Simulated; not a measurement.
# ZnNi under changes of volume

One of the cells (12.300 Å³/atom); the others are scaled copies at fixed shape and fractional positions:

```
Zn Ni
1.0
     2.90830    0.00000    0.00000
     0.00000    2.90830    0.00000
     0.00000    0.00000    2.90830
Zn Ni
1 1
Direct
  0.50000 0.50000 0.50000
  0.00000 0.00000 0.00000
```

```yaml
Program: an electronic-structure code
Functional: PBE
Potentials_or_basis: built-in PAW
Cutoff: "420 eV (not typed: the program's choice for these potentials)"
k_mesh: 9 × 9 × 9
Occupations: fermi-dirac, width 0.05 eV
Spin: collinear spin, ferromagnetic start
Starting_moments: "[0.0, 1.0] μB"
```

```csv
volume (Å³/atom),energy over the lowest point (meV/atom),pressure (GPa)
11.562,11.70,7.4
11.808,3.22,3.7
12.054,0.00,0.5
12.300,1.47,-2.4
12.545,?,?
12.791,16.40,-7.2
13.037,28.97,-9.2
```

Task: What does the run at 12.545 Å³/atom give?

Result: Energy over the lowest point 7.09 meV/atom; pressure -4.9 GPa.

Worked out: A Birch-Murnaghan fit of order 3 (a polynomial in V^(-2/3)) to the other rows has its minimum at 12.09 Å³/atom with B0 = V·E''(V) = 147 GPa and B' = 4.9. It gives 7.08 meV/atom at 12.545 Å³/atom, against the run's 7.09, and -dE/dV = -4.9 GPa, against -4.9.

Energies are extrapolated to zero smearing.

Caveats: the starting moments weren't kept.

Timing: 7 timed runs behind this (PBE single point; inputs of 2 atoms) needed 2.8 to 4.1 s of wall time each (median 3.5 s), on one thread of Intel Xeon at 2.3 GHz. Launch command: `dft run input.yaml --threads 1 --pin off --max-ram 3584MiB --backend cpu --events-out ev --progress --plain --runs-dir out`. The hosts were shared, so the times are rough. The program was a development build.
